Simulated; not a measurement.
The system is MnSe.

```
Se Mn
1.0
     0.00000    2.91000    2.91000
     2.91000    0.00000    2.91000
     2.91000    2.91000    0.00000
Se Mn
1 1
Direct
  0.75000 0.75000 0.75000
  0.00000 0.00000 0.00000
```

| Item | Value |
| --- | --- |
| Program | unnamed code |
| Task | single point |
| Functional | PBEsol |
| Potentials or basis | all-electron LAPW, scalar-relativistic |
| Cutoff | 285 eV (chosen from the basis error) |
| Basis error allowed | 0.001 eV/atom |
| k mesh | 8 × 8 × 8 |
| Occupations | fermi-dirac, width 0.05 eV |
| Spin | collinear spin, ferromagnetic start |
| Starting moments | [0.0, 4.0] μB |

On this cell: pressure -0.3 GPa; largest force zero by symmetry; net moment 4.87 μB per cell; site moments Se +0.10; Mn +4.35 μB; band gap on the k mesh none (metal or under the smearing width).

The same run follows on a disturbed copy (atoms moved at random, drawn with an rms of 0.05 Å):

```xyz
2
Lattice="0.0000 2.9100 2.9100 2.9100 0.0000 2.9100 2.9100 2.9100 0.0000" Properties=species:S:1:pos:R:3 pbc="T T T"
Se    4.4156    4.3468    4.3783
Mn    0.0541   -0.0025   -0.0437
```

Problem. What changes?

Solution. The energy (extrapolated to zero smearing) moves by +4.6 meV/atom; pressure -0.2 GPa; largest force 0.312 eV/Å; net moment 4.87 μB per cell; site moments Se +0.10; Mn +4.32 μB; band gap on the k mesh none (metal or under the smearing width).

Forces on the atoms (eV/Å):
```
Se   0.035  0.086 -0.298
Mn  -0.035 -0.086  0.298
```

Stress tensor (GPa, compression positive):
```
-0.18  1.24 -0.35
 1.24 -0.19 -0.13
-0.35 -0.13 -0.29
```

Caveats: a cell with one magnetic atom can't hold antiferromagnetic order, which such compounds often take; semilocal functionals often make such compounds metallic where correlation or magnetic order opens a gap, which also shifts bond lengths.

Cost: of two timed runs behind this (PBEsol single point; inputs of 2 atoms), the shorter needed 22 s of wall time and the longer 3 min, on 2 threads of Arm Neoverse V2. Launch command: `dft run input.yaml --threads 2 --pin off --max-ram 6144MiB --backend cpu --events-out ev --progress --plain --runs-dir out`. The hosts were shared with other jobs. The program was a development build.
